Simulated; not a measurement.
Compressing VRu: a fit and a missing row

VRu, Pm-3m, a = 3.008 Å. The structure is a COD entry; whether it is the stable form wasn't checked. The program: PBE, PAW, 420 eV, Γ-centred 14×14×14 mesh on 2 atoms, Gaussian smearing 0.10 eV; collinear spin, largest moment 0.6 μB. Symmetry fixes shape and atoms, so the cell is only scaled; pressure is positive in compression.

```
V (Å³/atom) P (GPa)
     11.975        ?
     12.383    27.95
     12.791    16.94
     13.199     7.76
     13.607    -0.01
     14.016    -6.66
     14.424   -12.33
     14.968   -18.55
```

Take V0 = 13.607 Å³/atom, count pressures from its P0 = -0.01 GPa, fit the third-order Birch–Murnaghan form to the other rows, and predict the missing pressure.

With the Eulerian strain f = ½[(V0/V)^(2/3) − 1] and y = (P − P0)/[3f(1 + 2f)^(5/2)], the form is the line y = B0 + 1.5 B0 (B0′ − 4) f. Rows (f, y): 0.03243, 245.6; 0.02105, 242.1; 0.01025, 240.2; -0.00977, 238.4; -0.01906, 237.4; -0.03079, 235.3. Means f = 0.0006850, y = 239.83; Σ(Δf)² = 0.003004, ΣΔfΔy = 0.4384; the slope is their ratio. y = 239.7 + 146.0 f GPa, so B0 = 239.7 GPa and B0′ = 4 + 2 × (146.0)/(3 × 239.7) = 4.41. At V = 11.975, f = 0.04445, y = 246.19 and P = 40.61 GPa. The run gave 41.13 GPa, so the fit is 0.52 GPa too low, 0.87 % of the span of the series, against an rms of 0.06 GPa on the fitted rows. The row lies outside the fitted range. The points of y bend away from a line: a fourth-order term fitted to them gives P = 40.89 GPa at this row's volume (the line 40.61, the run 41.13). The records add, with no proof that it causes the miss: the largest moment runs from 0.00 to 0.79 μB along the series.

The largest moment runs from 0.00 to 0.79 μB along the series, so B0 and B0′ hold the change of the moment too.

Wall time of the runs with 2 atoms in the input, where recorded: PBE single point (7 runs), 11 to 25 s each on one thread of Arm Neoverse V1; PBE cell relaxation, 24 s on 4 threads of AMD EPYC 7R43 (Zen 3). Launch command of the longest: `dft run input.yaml --threads 1 --pin off --max-ram 2560MiB --backend cpu --events-out ev --progress --plain --runs-dir out`. The times give a sense of scale, and aren't a controlled comparison. The hosts were shared, so the times are rough. The program was a development build.
